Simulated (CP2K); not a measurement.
# NbC (Niobocarbide) under changes of volume

One of the cells (11.158 Å³/atom); the others are scaled copies at fixed shape and fractional positions:

```
Nb C
1.0
     3.16013    0.00000    0.00000
     1.58007    2.73675    0.00000
     1.58007    0.91225    2.58024
Nb C
1 1
Cartesian
  0.0000 0.0000 0.0000
  3.1601 1.8245 1.2901
```

* Program: CP2K 2026.2
* Functional: LDA
* Potentials or basis: GTH_POTENTIALS Nb GTH-PADE-q13, C GTH-PADE-q4; TZVP-MOLOPT-PBE-GTH basis
* Density cutoff: 6123 eV
* k mesh: 10 × 10 × 10
* Occupations: fermi-dirac, width 0.1 eV
* Spin: no spin polarisation

| volume (Å³/atom) | energy over the lowest point (meV/atom) | pressure (GPa) |
| --- | --- | --- |
| 10.488 | ? | ? |
| 10.711 | 3.70 | 6.4 |
| 10.934 | 0.00 | -0.7 |
| 11.158 | 5.74 | -7.2 |
| 11.381 | 19.95 | -12.9 |
| 11.604 | 41.78 | -18.1 |
| 11.827 | 70.43 | -22.7 |

What does the run at 10.488 Å³/atom give?

Energy over the lowest point 17.95 meV/atom; pressure 14.4 GPa.

Worked out: A Birch-Murnaghan fit of order 3 (a polynomial in V^(-2/3)) to the other rows has its minimum at 10.91 Å³/atom with B0 = V·E''(V) = 335 GPa and B' = 4.2. It gives 17.89 meV/atom at 10.488 Å³/atom, against the run's 17.95, and -dE/dV = 14.2 GPa, against 14.4.

Energies are extrapolated to zero smearing.

Caveats: the basis of atomic orbitals isn't converged, which shifts pressures, moduli and gaps.

Timing: 7 timed runs behind this (LDA single point; inputs of 2 atoms) needed 1.7 to 2.2 min of wall time each (median 2 min), on 2 threads of Arm Neoverse N1. Launch command: `OMP_NUM_THREADS=2 cp2k.psmp -i nbc_eos.inp -o nbc_eos.out`. The hosts were shared with other jobs.
